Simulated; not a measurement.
TlI: equation of state with PBEsol

TlI:

```
CELL_PARAMETERS angstrom
4.19800 0.00000 0.00000
0.00000 4.19800 0.00000
0.00000 0.00000 4.19800
ATOMIC_POSITIONS crystal
Tl 0.00000 0.00000 0.00000
I 0.50000 0.50000 0.50000
```

| Item | Value |
| --- | --- |
| Program | unnamed code |
| Task | equation of state |
| Functional | PBEsol |
| Potentials or basis | all-electron LAPW, scalar-relativistic |
| Basis error allowed | 0.0005 eV/atom |
| k mesh | 6 × 6 × 6 |
| Occupations | fermi-dirac, width 0.05 eV |
| Spin | no spin polarisation |

```yaml
Equilibrium_volume: 35.42 Å³/atom
Bulk_modulus: 23 GPa
Pressure_derivative_of_the_bulk_modulus: 5.3
```

Energy against volume, from the lowest point:
| volume (Å³/atom) | energy (meV/atom) |
| --- | --- |
| 34.772 | 0.87 |
| 35.511 | 0.00 |
| 36.251 | 1.32 |
| 36.991 | 4.56 |
| 37.731 | 9.47 |
| 38.471 | 15.86 |
| 39.211 | 23.53 |

All runs of the series together: 61 s on 1 thread of AMD EPYC 7R43 64-Core Processor (Zen 3), with other jobs on the host.

Spin-orbit coupling is left out, which matters for the levels of I, Tl.
